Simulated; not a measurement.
Crystal: TlCl.

```
Tl Cl
1.0
     3.83400    0.00000    0.00000
     0.00000    3.83400    0.00000
     0.00000    0.00000    3.83400
Tl Cl
1 1
Direct
  0.00000 0.00000 0.00000
  0.50000 0.50000 0.50000
```

Base run:

| Item | Value |
| --- | --- |
| Program | unnamed code |
| Functional | PBE |
| Potentials or basis | all-electron LAPW, scalar-relativistic |
| Cutoff | 146 eV (chosen from the basis error) |
| Basis error allowed | 0.001 eV/atom |
| k mesh | 7 × 7 × 7 |
| Occupations | gaussian, width 0.028 eV |
| Spin | no spin polarisation |

Its results: pressure 1.3 GPa.

Question: The run is repeated on the same cell with these changes: functional from PBE to RPBE; occupations from gaussian, width 0.028 eV to fermi-dirac, width 0.05 eV. What comes out?

Answer: Pressure 3.5 GPa.

Run times: of two timed runs behind this (inputs of 2 atoms), the shorter took 7.8 s of wall time and the longer 16 s, on one thread of Intel Xeon at 2.5 GHz (Skylake/Cascade Lake). The hosts were shared, so the times are rough. The program was a development build.
